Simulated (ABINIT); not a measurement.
# TiRh3 (Pm-3m) in ABINIT: a series of runs

One crystal, TiRh3, is run at these levels: PBEsol, LDA; tasks: band structure, equation of state.

All numbers are computed with ABINIT 10.8.3 (patched build); they aren't measurements. Logs are shortened: lines on timing, memory, paths and dates and some standing lists are left out, and cuts for length are marked. The log counts tension as positive stress, the text compression.

### 1 Starting point

It takes space group Pm-3m (No. 221, cubic). The conventional cell has a = 3.822 Å, b = 3.822 Å, c = 3.822 Å, α = 90.00°, β = 90.00°, γ = 90.00°. Rh (site symmetry 4/mmm) is surrounded by 8 Rh at 2.70 Å and 4 Ti at 2.70 Å. Around Ti (site symmetry m-3m) lie 12 Rh at 2.70 Å.

### 2 Band structure, PBEsol

run.abi

```
# Datasets: ground state, then fixed potential
ndtset 2

# Pseudopotentials
pp_dirpath "./"
pseudos "Rh.upf, Ti.upf"

# Structure
acell 3*1.0 Angstrom
rprim
     3.8220000000     0.0000000000     0.0000000000
     0.0000000000     3.8220000000     0.0000000000
     0.0000000000     0.0000000000     3.8220000000
ntypat 2
znucl 45 22
natom 4
typat 1 1 1 2
xred
     0.5000000000     0.5000000000     0.0000000000
     0.5000000000     0.0000000000     0.5000000000
     0.0000000000     0.5000000000     0.5000000000
     0.0000000000     0.0000000000     0.0000000000

# Plane-wave basis
ecut 44.0

# Exchange and correlation
ixc -116133

# Bands and occupations
occopt 3
tsmear 0.05 eV

# SCF cycle
nstep 100

# Output
iomode 3
prtwf 0
prteig 0
prtebands 0
prtden1 1
prtvha1 1
prtvclmb1 1
prtpot1 1
prtelf1 1

# Dataset 1
kptopt1 1
ngkpt1 7 7 7
nshiftk1 1
shiftk1 0.0 0.0 0.0
nband1 38
tolvrs1 1.0e-10

# Dataset 2: bands along G-X-M-G-R-X
iscf2 -2
getden2 1
nband2 44
nbdbuf2 4
tolwfr2 1.0e-11
kptopt2 -5
ndivsm2 6
prteig2 1
prtvol2 -3
kptbounds2
     0.0000000000     0.0000000000     0.0000000000
     0.0000000000     0.5000000000     0.0000000000
     0.5000000000     0.5000000000     0.0000000000
     0.0000000000     0.0000000000     0.0000000000
     0.5000000000     0.5000000000     0.5000000000
     0.0000000000     0.5000000000     0.0000000000
```

Potentials or basis: PseudoDojo NC SR PBEsol v0.4.1 standard.

Launch:

```console
mpirun --bind-to none -np 4 abinit run.abi > log 2>&1
```

run.abo:

```text
.Version 10.8.3 of ABINIT
 DATASET    1 : space group Pm -3 m (#221); Bravais cP (primitive cubic)
================================================================================
 Values of the parameters that define the memory need for DATASET  1.
     intxc =       0    ionmov =       0      iscf =       7    lmnmax =       6
     lnmax =       6     mgfft =      45  mpssoang =       3    mqgrid =    3001
     natom =       4  nloc_mem =       1    nspden =       1   nspinor =       1
    nsppol =       1      nsym =      48    n1xccc =    2501    ntypat =       2
    occopt =       3   xclevel =       2
       mpw =        5280          nfft =       91125          nkpt =          20
================================================================================
================================================================================

 DATASET    2 : space group Pm -3 m (#221); Bravais cP (primitive cubic)
================================================================================
 Values of the parameters that define the memory need for DATASET  2.
     intxc =       0    ionmov =       0      iscf =      -2    lmnmax =       6
     lnmax =       6     mgfft =      45  mpssoang =       3    mqgrid =    3001
     natom =       4  nloc_mem =       1    nspden =       1   nspinor =       1
    nsppol =       1      nsym =      48    n1xccc =    2501    ntypat =       2
    occopt =       3   xclevel =       2
       mpw =        5278          nfft =       91125          nkpt =          39
================================================================================
================================================================================

--------------------------------------------------------------------------------
------------- Echo of variables that govern the present computation ------------
--------------------------------------------------------------------------------
 -outvars: echo values of preprocessed input variables --------
            acell      1.8897261259E+00  1.8897261259E+00  1.8897261259E+00 Bohr
              amu      1.02905500E+02  4.78800000E+01
             ecut      4.40000000E+01 Hartree
           getden1          0
           getden2          1
             iscf1          7
             iscf2         -2
              ixc     -116133
           jdtset        1    2
           kptopt1          1
           kptopt2         -5
         kptrlatt        7    0    0      0    7    0      0    0    7
          kptrlen1     5.05577328E+01
          kptrlen2     3.00000000E+01
            natom           4
            nband1         38
            nband2         44
           nbdbuf1          0
           nbdbuf2          4
           ndtset           2
           ndivsm1          0
           ndivsm2          6
            ngfft          45      45      45
             nkpt1         20
             nkpt2         39
            nstep         100
             nsym          48
           ntypat           2
           occopt           3
        prtebands           0
           prteig1          0
           prteig2          1
           prtelf1          1
           prtelf2          0
           prtpot1          1
           prtpot2          0
         prtvclmb1          1
         prtvclmb2          0
           prtvha1          1
           prtvha2          0
           prtvol1          0
           prtvol2         -3
            prtwf           0
            rprim      3.8220000000E+00  0.0000000000E+00  0.0000000000E+00
                       0.0000000000E+00  3.8220000000E+00  0.0000000000E+00
                       0.0000000000E+00  0.0000000000E+00  3.8220000000E+00
           shiftk1     0.00000000E+00  0.00000000E+00  0.00000000E+00
           shiftk2     5.00000000E-01  5.00000000E-01  5.00000000E-01
          spgroup         221
           tolvrs1     1.00000000E-10
           tolvrs2     0.00000000E+00
           tolwfr1     0.00000000E+00
           tolwfr2     1.00000000E-11
[... 240 lines left out ...]
 Angles (23,13,12)=  9.00000000E+01  9.00000000E+01  9.00000000E+01 degrees

 getcut: wavevector=  0.0000  0.0000  0.0000  ngfft=  45  45  45
         ecut(hartree)=     44.000   => boxcut(ratio)=   2.04019
--------------------------------------------------------------------------------

================================================================================
 Non-SCF case, kpt    1 (  0.00000  0.00000  0.00000), residuals and eigenvalues=
  3.38E-12  2.57E-12  3.48E-12  2.48E-12  6.72E-12  3.28E-12  2.43E-12  2.59E-12
  4.98E-12  2.60E-12  4.08E-12  2.74E-12  4.76E-12  3.80E-12  2.45E-12  2.29E-12
  3.04E-12  4.96E-12  3.44E-12  5.46E-12  4.57E-12  5.15E-12  6.77E-12  8.68E-12
  6.27E-12  4.95E-12  4.98E-12  2.53E-12  9.12E-12  6.75E-12  6.21E-12  7.17E-12
  4.77E-12  8.73E-12  7.12E-12  2.46E-12  4.48E-12  7.12E-12  6.52E-12  9.55E-12
  1.01E-05  2.39E-04  7.74E-05  5.32E-04
 -2.3332E+00 -2.3293E+00 -2.3293E+00 -1.5366E+00 -1.1610E+00 -1.1610E+00
 -1.1610E+00 -1.1503E+00 -1.1503E+00 -1.1503E+00 -1.1435E+00 -1.1435E+00
 -1.1435E+00 -6.6748E-01 -6.6748E-01 -6.6748E-01  2.7451E-01  3.3432E-01
  3.4890E-01  3.4890E-01  3.5880E-01  3.5880E-01  3.5880E-01  4.7058E-01
  4.7058E-01  4.7058E-01  5.3946E-01  5.3946E-01  5.7750E-01  5.9480E-01
  5.9480E-01  5.9480E-01  6.4560E-01  6.4560E-01  6.6990E-01  6.6990E-01
  6.6990E-01  6.7785E-01  6.7785E-01  6.7785E-01  9.9363E-01  9.9376E-01
[... 557 lines left out ...]
  5.12E-12  2.57E-12  9.40E-12  2.22E-12  5.23E-12  7.27E-12  1.59E-12  4.62E-12
  1.69E-12  7.88E-12  4.25E-12  4.87E-12  1.91E-12  2.35E-12  4.77E-12  3.56E-12
  3.12E-12  5.12E-12  8.86E-12  4.84E-12  3.17E-12  4.45E-12  4.64E-12  5.31E-12
  8.71E-12  3.21E-12  4.45E-12  7.22E-12  5.51E-12  8.96E-12  7.09E-12  2.72E-12
  3.60E-12  7.52E-12  8.29E-12  9.19E-12  8.61E-12  3.45E-12  1.66E-12  3.08E-12
  7.31E-12  6.26E-12  2.46E-09  4.25E-07
 -2.3319E+00 -2.3306E+00 -2.3293E+00 -1.5367E+00 -1.1576E+00 -1.1576E+00
 -1.1533E+00 -1.1518E+00 -1.1518E+00 -1.1515E+00 -1.1506E+00 -1.1453E+00
 -1.1453E+00 -6.6895E-01 -6.6782E-01 -6.6782E-01  3.5174E-01  3.7275E-01
  3.7753E-01  3.8815E-01  4.0452E-01  4.2194E-01  4.2194E-01  4.2969E-01
  4.4457E-01  4.4457E-01  4.8738E-01  5.0095E-01  5.0631E-01  5.0631E-01
  5.1347E-01  5.5034E-01  5.8653E-01  5.8653E-01  5.9492E-01  6.1075E-01
  6.2101E-01  6.6848E-01  9.0686E-01  9.0686E-01  9.1462E-01  9.1462E-01
  9.6210E-01  9.9786E-01

--- !ResultsGS
iteration_state: {dtset: 2, }
comment   : Summary of ground state results
lattice_vectors:
- [  7.2225333,   0.0000000,   0.0000000, ]
- [  0.0000000,   7.2225333,   0.0000000, ]
- [  0.0000000,   0.0000000,   7.2225333, ]
lattice_lengths: [   7.22253,    7.22253,    7.22253, ]
lattice_angles: [ 90.000,  90.000,  90.000, ] # degrees, (23, 13, 12)
lattice_volume:   3.7676335E+02
convergence: {deltae:  0.000E+00, res2:  0.000E+00, residm:  9.996E-12, diffor:  0.000E+00, }
etotal    :  -4.11042537E+02
entropy   :   0.00000000E+00
fermie    :   5.46003389E-01
cartesian_stress_tensor: null
pressure_GPa: null
xred      :
- [  5.0000E-01,   5.0000E-01,   0.0000E+00, Rh]
- [  5.0000E-01,   0.0000E+00,   5.0000E-01, Rh]
- [  0.0000E+00,   5.0000E-01,   5.0000E-01, Rh]
- [  0.0000E+00,   0.0000E+00,   0.0000E+00, Ti]
cartesian_forces: null
force_length_stats: {min: null, max: null, mean: null, }
...

 Integrated electronic density in atomic spheres:
 ------------------------------------------------
 Atom  Sphere_radius  Integrated_density
    1        2.00000         14.06955700
    2        2.00000         14.06955700
    3        2.00000         14.06955700
    4        2.00000          9.50143055
================================================================================

 ----iterations are completed or convergence reached----

 Mean square residual over all n,k,spin=   50.046E-13; max=  99.957E-13
 reduced coordinates (array xred) for    4 atoms
       0.500000000000      0.500000000000      0.000000000000
       0.500000000000      0.000000000000      0.500000000000
       0.000000000000      0.500000000000      0.500000000000
       0.000000000000      0.000000000000      0.000000000000

 cartesian coordinates (angstrom) at end:
    1      1.91100000000000     1.91100000000000     0.00000000000000
    2      1.91100000000000     0.00000000000000     1.91100000000000
    3      0.00000000000000     1.91100000000000     1.91100000000000
    4      0.00000000000000     0.00000000000000     0.00000000000000
 length scales=  1.889726125908  1.889726125908  1.889726125908 bohr
              =  1.000000000000  1.000000000000  1.000000000000 angstroms
 Eigenvalues (hartree) for nkpt=  39  k points:
 kpt#   1, nband= 44, wtk=  1.00000, kpt=  0.0000  0.0000  0.0000 (reduced coord)
  -2.33320   -2.32926   -2.32926   -1.53661   -1.16096   -1.16096   -1.16096   -1.15030
  -1.15030   -1.15030   -1.14345   -1.14345   -1.14345   -0.66748   -0.66748   -0.66748
   0.27451    0.33432    0.34890    0.34890    0.35880    0.35880    0.35880    0.47058
   0.47058    0.47058    0.53946    0.53946    0.57750    0.59480    0.59480    0.59480
   0.64560    0.64560    0.66990    0.66990    0.66990    0.67785    0.67785    0.67785
   0.99363    0.99376    1.03878    1.03932
 kpt#   2, nband= 44, wtk=  1.00000, kpt=  0.0000  0.0833  0.0000 (reduced coord)
  -2.33314   -2.32932   -2.32926   -1.53661   -1.16079   -1.16079   -1.16068   -1.15035
  -1.15035   -1.15032   -1.14376   -1.14358   -1.14358   -0.66758   -0.66750   -0.66750
   0.27789    0.33651    0.35051    0.35155    0.36010    0.36093    0.36093    0.46848
   0.47177    0.47177    0.53677    0.53994    0.57478    0.58297    0.58297    0.59481
   0.64048    0.64378    0.65168    0.65168    0.66747    0.66979    0.70606    0.70606
   0.99181    1.00249    1.03619    1.03883
 kpt#   3, nband= 44, wtk=  1.00000, kpt=  0.0000  0.1667  0.0000 (reduced coord)
  -2.33297   -2.32950   -2.32926   -1.53662   -1.16030   -1.16030   -1.15985   -1.15051
  -1.15051   -1.15037   -1.14466   -1.14392   -1.14392   -0.66785   -0.66756   -0.66756
[... 242 lines left out ...]
 kpt#  38, nband= 44, wtk=  1.00000, kpt=  0.0625  0.5000  0.0625 (reduced coord)
  -2.33183   -2.33057   -2.32931   -1.53665   -1.15800   -1.15712   -1.15410   -1.15285
  -1.15157   -1.15093   -1.14962   -1.14547   -1.14527   -0.66892   -0.66788   -0.66782
   0.35463    0.37501    0.37994    0.38989    0.40615    0.41811    0.42484    0.43097
   0.44041    0.44534    0.48699    0.48818    0.50547    0.51367    0.52049    0.54404
   0.58194    0.58938    0.59992    0.61220    0.62061    0.66323    0.88879    0.89233
   0.89397    0.90631    0.98964    1.01859
 kpt#  39, nband= 44, wtk=  1.00000, kpt=  0.0000  0.5000  0.0000 (reduced coord)
  -2.33188   -2.33058   -2.32926   -1.53666   -1.15762   -1.15762   -1.15326   -1.15183
  -1.15183   -1.15151   -1.15057   -1.14531   -1.14531   -0.66895   -0.66782   -0.66782
   0.35174    0.37275    0.37753    0.38815    0.40452    0.42194    0.42194    0.42969
   0.44457    0.44457    0.48738    0.50095    0.50631    0.50631    0.51347    0.55034
   0.58653    0.58653    0.59492    0.61075    0.62101    0.66848    0.90686    0.90686
   0.91462    0.91462    0.96210    0.99786

== END DATASET(S) ==============================================================
================================================================================

 -outvars: echo values of variables after computation  --------
            acell      1.8897261259E+00  1.8897261259E+00  1.8897261259E+00 Bohr
           etotal1    -4.1104253667E+02
            fcart1    -0.0000000000E+00 -0.0000000000E+00 -0.0000000000E+00
                      -0.0000000000E+00 -0.0000000000E+00 -0.0000000000E+00
                      -0.0000000000E+00 -0.0000000000E+00 -0.0000000000E+00
                      -0.0000000000E+00 -0.0000000000E+00 -0.0000000000E+00
            rprim      3.8220000000E+00  0.0000000000E+00  0.0000000000E+00
                       0.0000000000E+00  3.8220000000E+00  0.0000000000E+00
                       0.0000000000E+00  0.0000000000E+00  3.8220000000E+00
           strten1     1.3900345657E-04  1.3900345657E-04  1.3900345657E-04
                       0.0000000000E+00  0.0000000000E+00  0.0000000000E+00
           xangst      1.9110000000E+00  1.9110000000E+00  0.0000000000E+00
                       1.9110000000E+00  0.0000000000E+00  1.9110000000E+00
                       0.0000000000E+00  1.9110000000E+00  1.9110000000E+00
                       0.0000000000E+00  0.0000000000E+00  0.0000000000E+00
             xred      5.0000000000E-01  5.0000000000E-01  0.0000000000E+00
                       5.0000000000E-01  0.0000000000E+00  5.0000000000E-01
                       0.0000000000E+00  5.0000000000E-01  5.0000000000E-01
                       0.0000000000E+00  0.0000000000E+00  0.0000000000E+00
 Calculation completed.
```

It took 62 s on 4 MPI ranks of AMD EPYC 9R45 (Zen 5), shared host; peak memory 0.44 GiB.

What came out:

| Quantity | Value |
| --- | --- |
| Free energy | -11185.0372 eV |
| Pressure | -4.1 GPa |
| Band gap on the k mesh | none (metal or under the smearing width) |
| Valence electrons inside the program's atomic spheres | Rh 14.07; Ti 9.50 |

Levels at the corners of the path, in eV from the Fermi level:
| point | band 27 | band 28 | band 29 | band 30 | band 31 | band 32 | band 33 | band 34 | band 35 | band 36 |
| --- | --- | --- | --- | --- | --- | --- | --- | --- | --- | --- |
| Γ | -0.18 | -0.18 | 0.86 | 1.33 | 1.33 | 1.33 | 2.71 | 2.71 | 3.37 | 3.37 |
| X | -1.60 | -1.23 | -1.08 | -1.08 | -0.89 | 0.12 | 1.10 | 1.10 | 1.33 | 1.76 |
| M | -2.38 | -1.58 | -1.50 | -1.50 | -1.13 | -0.74 | -0.72 | 1.50 | 1.50 | 1.63 |
| Γ | -0.18 | -0.18 | 0.86 | 1.33 | 1.33 | 1.33 | 2.71 | 2.71 | 3.37 | 3.37 |
| R | -1.53 | -1.53 | 0.90 | 0.90 | 0.90 | 0.97 | 1.07 | 1.07 | 1.07 | 2.57 |
| X | -1.60 | -1.23 | -1.08 | -1.08 | -0.89 | 0.12 | 1.10 | 1.10 | 1.33 | 1.76 |

### 3 Equation of state, LDA

run.abi

```
# Datasets: one volume each
ndtset 7
scalecart1 3*0.9795861087
scalecart2 3*0.9864848297
scalecart3 3*0.9932883884
scalecart4 3*1.0000000000
scalecart5 3*1.0066227096
scalecart6 3*1.0131594038
scalecart7 3*1.0196128224

# Pseudopotentials
pp_dirpath "./"
pseudos "Rh.LDA_PW-JTH.xml, Ti.LDA_PW-JTH.xml"

# Structure
acell 3*1.0 Angstrom
rprim
     3.8220000000     0.0000000000     0.0000000000
     0.0000000000     3.8220000000     0.0000000000
     0.0000000000     0.0000000000     3.8220000000
ntypat 2
znucl 45 22
natom 4
typat 1 1 1 2
xred
     0.5000000000     0.5000000000     0.0000000000
     0.5000000000     0.0000000000     0.5000000000
     0.0000000000     0.5000000000     0.5000000000
     0.0000000000     0.0000000000     0.0000000000

# Plane-wave basis
ecut 16.0
pawecutdg 32.0

# k points
kptopt 1
ngkpt 7 7 7
nshiftk 1
shiftk 0.0 0.0 0.0

# Exchange and correlation
ixc 7

# Bands and occupations
nband 38
occopt 3
tsmear 0.05 eV

# SCF cycle
nstep 100
tolvrs 1.0e-9

# Output
iomode 3
prtwf 0
prtden 0
prteig 0
prtebands 0
```

Potentials or basis: JTH PAW LDA v2.0.

Launch:

```console
mpirun --bind-to none -np 4 abinit run.abi > log 2>&1
```

It took 60 s on 4 MPI ranks of AMD EPYC 9R45 (Zen 5), shared host; peak memory 0.44 GiB.

Results (log left out):

```
Equilibrium volume                      : 13.42 Å³/atom
Bulk modulus                            : 279 GPa
Pressure derivative of the bulk modulus : 5.0
```

Energy against volume, from the lowest point:
```tsv
volume (Å³/atom)	energy (meV/atom)
13.120	6.05
13.399	0.00
13.678	4.27
13.958	17.41
14.237	38.55
14.516	66.70
14.795	101.00
```

Caveat: pressures at fixed basis lie under the slope of the energies. LDA usually gives volumes a few per cent too small.
